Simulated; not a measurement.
**Calculated 91Zr nuclear quadrupole resonance for Zr3N4**

Cell: a COD entry.

Space group I-43d (No. 220); a = 6.7400 Å.

| site | Wyckoff | site symmetry | x | y | z |
| --- | --- | --- | --- | --- | --- |
| Zr | 12a | -4.. | 0.3750 | 0.0000 | 0.2500 |
| N | 16c | .3. | 0.0630 | 0.0630 | 0.0630 |

One atom of each set is listed; the run and its k-mesh use a cell of 14 atoms with edges of 5.84, 5.84, 5.84 Å.

Level of theory: DFT, PBE, plane waves and PAW, scalar-relativistic, 420 eV cutoff, Γ-centred 6×6×6 k-points, Fermi–Dirac smearing 0.02 eV.

91Zr: I = 5/2, Q = -176.0 mb (year-2017 value). Static lattice, zero field.

**Question.** At which frequencies do the 91Zr NQR lines lie?

**Answer.** For I = 5/2 and η = 0 the lines are 3|C_Q|/20 and twice that; η pulls their ratio below 2.

```
site  atoms  V_zz (10²¹ V/m²)  C_Q (MHz)     η  line frequencies (MHz)
  Zr      6             14.01      -59.6  0.00              8.94, 17.9
```

An axis of threefold or higher order runs through Zr, so V_zz lies along it and η is zero.

The calculated pressure of 8 GPa (PBE) comes partly from the unrelaxed atoms: it is 4.2 GPa once they are relaxed in the same cell. The largest force is 0.3 eV/Å, so the atoms aren't at the calculated equilibrium and relaxing them would move these values. Without spin–orbit coupling (the program notes it for Zr) the gradients can shift by some per cent, and by up to a factor of two, as the program warns.

Hardware: 4 threads of Intel Xeon Platinum 8259CL CPU @ 2.50GHz (Skylake/Cascade Lake) (x86_64; 16 cores open to the job, memory cap 8.0 GiB, no GPU), a shared host with a load of 0.6 a core. Wall time 6.9 s, CPU time 23 s, peak memory 0.66 GiB.
